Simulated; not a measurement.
BiClO:

```
Bi Cl O
1.0
     3.88551    0.00000    0.00000
     0.00000    3.88551    0.00000
     0.00000    0.00000    7.34890
Bi Cl O
2 2 2
Direct
  0.00000 0.50000 0.67096
  0.50000 0.00000 0.32904
  0.50000 0.00000 0.85280
  0.00000 0.50000 0.14720
  0.50000 0.50000 0.50000
  0.00000 0.00000 0.50000
```

- Program: an electronic-structure code
- Task: relaxation of cell and atoms
- Functional: PBEsol
- Dispersion: D3(BJ)
- Potentials or basis: built-in PAW
- Cutoff: 420 eV (not typed: the program's choice for these potentials)
- k mesh: 7 × 7 × 4
- Occupations: fermi-dirac, width 0.05 eV
- Spin: no spin polarisation

At the start: volume 18.49 Å³/atom.

Problem. Where does the relaxation end?

Solution. It ends after 8 steps and the volume is 17.68 Å³/atom (-4.4 %); space group P4/nmm (No. 129, to 0.05 Å).

The path:
| step | energy change (eV) | largest force (eV/Å) | volume (Å³) |
| --- | --- | --- | --- |
| 1 | 0.0000 | 0.1075 | 110.95 |
| 2 | -0.0254 | 0.2919 | 104.95 |
| 3 | -0.0441 | 0.0887 | 106.73 |
| 4 | -0.0462 | 0.0171 | 106.66 |
| 5 | -0.0475 | 0.0067 | 106.26 |
| 6 | -0.0414 | 0.0065 | 106.26 |
| 7 | -0.0417 | 0.0039 | 106.11 |
| 8 | -0.0415 | 0.0038 | 106.11 |

Final structure:
```yaml
crystal:
  lattice:
    - [3.86002, 0.00000, 0.00000]
    - [0.00000, 3.86002, 0.00000]
    - [0.00000, 0.00000, 7.12132]
  atoms:
    - { symbol: Bi, position: [0.00000, 0.50000, 0.67686] }
    - { symbol: Bi, position: [0.50000, 0.00000, 0.32314] }
    - { symbol: Cl, position: [0.50000, 0.00000, 0.85769] }
    - { symbol: Cl, position: [0.00000, 0.50000, 0.14231] }
    - { symbol: O, position: [0.50000, 0.50000, 0.50000] }
    - { symbol: O, position: [0.00000, 0.00000, 0.50000] }
```

The cell as given is a measured one (18.49 Å³/atom); PBEsol+D3(BJ) puts the equilibrium volume -4.4 % from it, thermal expansion not counted.

Caveat: the plane-wave basis is chosen anew once the cell has moved, so the energies of steps on either side of that aren't comparable; the PAW data sets come from PBE, with cores solved anew for the run's functional, which leaves a small shift of forces and pressure.

Cost: the PBEsol+D3(BJ) cell relaxation behind this (6 atoms in its input) took 29 s (wall time) on 2 threads of Arm Neoverse V1, with a peak memory of 0.44 GiB. Command: `dft run input.yaml --threads 2 --pin off --max-ram 5632MiB --backend cpu --events-out ev --progress --plain --runs-dir out`. The host was shared, so the time is rough. The program was a development build.
